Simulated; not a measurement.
Cs3ZnH5 (I4/mcm) from a database structure, relaxed with r2SCAN. Around Cs lie 8 H at 3.03–3.23 Å; around Cs lie 10 H at 3.06–3.45 Å; around Zn lie 4 H at 1.66 Å; around H lie 1 Zn at 1.66 Å and 5 Cs at 3.19–3.45 Å; around H lie 6 Cs at 3.03–3.06 Å.

Space group I4/mcm (No. 140). a = 8.244 Å, b = 8.244 Å, c = 12.221 Å, α = 90.00°, β = 90.00°, γ = 90.00°
```tsv
atom	site	symmetry	x	y	z
Cs	8h	m.2m	0.6781	0.1781	0.0000
Cs	4a	422	0.0000	0.0000	0.2500
Zn	4b	-42m	0.5000	0.0000	0.2500
H	16l	..m	0.6150	0.1150	0.3296
H	4c	4/m..	0.5000	0.5000	0.0000
```

4 runs of the program on this cell differ in the functional (and in the settings that go with it). Levels are in eV from each run's valence top; v1 is the last filled band, c1 the first empty one.

Run A, mean stress 0.0 GPa (compression positive):
```
point     v2     v1    c1    c2
    Γ  -1.16   0.00  3.13  3.29
    X  -0.99  -0.44  3.79  3.96
    P  -0.72  -0.72  4.03  4.03
    N  -0.74  -0.74  3.75  3.75
    M  -0.79  -0.51  4.04  4.10
    S  -0.69  -0.68  3.97  4.14
```

Run B, mean stress +0.6 GPa (compression positive):
```
point     v2     v1    c1    c2
    Γ  -1.11   0.00  2.76  2.84
    X  -1.00  -0.44  3.34  3.59
    P  -0.73  -0.73  3.58  3.58
    N  -0.75  -0.75  3.35  3.35
    M  -0.79  -0.51  3.56  3.67
    S  -0.69  -0.68  3.58  3.71
```

Run C, mean stress +0.5 GPa (compression positive):
```
point     v2     v1    c1    c2
    Γ  -1.20   0.00  3.71  3.81
    X  -1.06  -0.47  4.37  4.57
    P  -0.77  -0.77  4.61  4.61
    N  -0.79  -0.79  4.33  4.33
    M  -0.84  -0.54  4.58  4.69
    S  -0.73  -0.73  4.57  4.72
```

Run D, mean stress +0.5 GPa (compression positive):
```
point     v2     v1    c1    c2
    Γ  -1.21   0.00  4.42  4.52
    X  -1.09  -0.48  5.09  5.29
    P  -0.79  -0.79  5.32  5.32
    N  -0.81  -0.81  5.05  5.05
    M  -0.86  -0.56  5.29  5.41
    S  -0.75  -0.74  5.29  5.45
```

Task: Match the runs to PBE, r2SCAN, HSE06, PBE0.

Result: A is r2SCAN, B is PBE, C is HSE06, D is PBE0. In order of the gap: PBE 2.74, r2SCAN 3.13, HSE06 3.71, PBE0 4.42 eV. The stress vanishes for r2SCAN, which relaxed the cell.

(Simulation; spin polarisation is off.)

Spin-orbit coupling is left out.

The stress of a hybrid is loosely converged in these runs.

Wall-clock times with 18 atoms in the input: PBE band structure, 3.6 s; r2SCAN single point, 4.5 s; PBE relaxation, 7.2 s; r2SCAN relaxation, 9.9 s; PBE0 single point, 2.2 min; HSE06 single point, 2.6 min. They ran on one NVIDIA H100 GPU, with 4 threads of AMD EPYC 7R13 (Zen 3). Each time covers all that its run computed. The hosts were shared with other jobs. The program was a development build.
